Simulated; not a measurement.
**Two runs on LaSiRu**

The cell is COD entry 1536459, as deposited and not checked against the literature; nothing was relaxed.

First run: DFT, PBE, PAW with the program's default frozen-core files, scalar-relativistic.

Command: `dft run input.yaml --threads 2 --pin off --max-ram 6144MiB --backend cpu --events-out ev --progress --plain --runs-dir out` The run took about 54 s on 2 threads of a shared machine.

```yaml
crystal:
  lattice:
    - [4.211, 0.0, 0.0]
    - [0.0, 4.211, 0.0]
    - [0.0, 0.0, 7.078]
  atoms:
    - { symbol: La, position: [0.5, 0.0, 0.679] }
    - { symbol: La, position: [0.0, 0.5, 0.321] }
    - { symbol: Si, position: [0.5, 0.0, 0.175] }
    - { symbol: Si, position: [0.0, 0.5, 0.825] }
    - { symbol: Ru, position: [0.0, 0.0, 0.0] }
    - { symbol: Ru, position: [0.5, 0.5, 0.0] }
kpoints:
  mp_grid: { grid: [8, 8, 5] }
  band_path:
    path:
      - [0.0, 0.0, 0.0]
      - [0.0, 0.5, 0.0]
      - [0.5, 0.5, 0.0]
      - [0.0, 0.0, 0.0]
      - [0.0, 0.0, 0.5]
      - [0.0, 0.5, 0.5]
      - [0.5, 0.5, 0.5]
      - [0.0, 0.0, 0.5]
      - [0.0, 0.5, 0.0]
    npoints: 8
scf:
  occupations: { method: fermi_dirac, width: 0.08 }
hamiltonian:
  xc: pbe
  pseudopotentials: { kind: paw }
output:
  forces: true
  stress: true
  eigenvalues: true
  efg: { contact_densities: true }
  populations: true
  bader: true
  dos: { projected: true, de: 0.2, e_range: [-14, 8] }
  write_density: true
  write_potential: true
  elf: true
  volumetric_format: npy
```

Result: converged; pressure 1.91 GPa; largest force 0.401 eV/Å; no gap on the k mesh; 7 SCF iterations.

No spin–orbit coupling, which matters for the heavy atoms here.

The input is then changed:

```diff
@@ -36,9 +36,5 @@
   efg: { contact_densities: true }
   populations: true
-  bader: true
-  dos: { projected: true, de: 0.2, e_range: [-14, 8] }
-  write_density: true
-  write_potential: true
-  elf: true
-  volumetric_format: npy
+basis:
+  ecutwfc: "51.4 Ry"
```

(1) What does the second run give?

Answers

(1) It converged; energy at zero smearing -1.3 meV/atom from the first run; pressure 1.90 GPa; largest force 0.403 eV/Å; no gap on the k mesh; 7 SCF iterations.
